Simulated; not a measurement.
**Choice of functional: W**

```
W
1.0
     0.00000    2.03000    2.03000
     2.03000    0.00000    2.03000
     2.03000    2.03000    0.00000
W
1
Direct
  0.00000 0.00000 0.00000
```

The conventional cell has a = 4.060 Å, b = 4.060 Å, c = 4.060 Å, α = 90.00°, β = 90.00°, γ = 90.00°. W (atom 1) has 12 W at 2.87 Å as nearest neighbours.

The cell comes from COD entry 1534935, which wasn't checked; take it as a given geometry.

Spin–orbit coupling is left out, though it moves levels of the heavy atoms by tenths of an eV or more.

One fixed cell is solved with several functionals by all-electron LAPW, scalar-relativistically. A positive pressure means that the functional wants a larger cell.

The runs use a Γ-centred 14×14×14 k mesh, Fermi–Dirac smearing of 0.05 eV, basis error target 0.25 meV/atom, no spin polarisation.

(1) One of the runs gave P (GPa) = -12.52, lowest level at Γ above −25 eV, from the valence-band top or, without a gap, the Fermi level (eV) = -8.87. Which setting was it?
A. LDA
B. r²SCAN
C. PBE
D. PBEsol

## Answers

(1) D. The full set:
```
setting  P (GPa)  lowest level at Γ above −25 eV, from the valence-band top or, without a gap, the Fermi level (eV)
    PBE    -4.57                                                                                              -8.87
    LDA   -17.68                                                                                              -8.81
 PBEsol   -12.52                                                                                              -8.87
 r²SCAN    -8.76                                                                                              -9.36
```

Cost: 4 timed runs behind this took 22 to 28 s of wall time each, on one thread of Arm Neoverse V1 or Arm Neoverse V2. Launch command: `dft run input.yaml --threads 1 --pin off --max-ram 2048MiB --backend cpu --events-out ev --progress --plain --runs-dir out`. The hosts were shared, so the times are rough. The program was a development build.
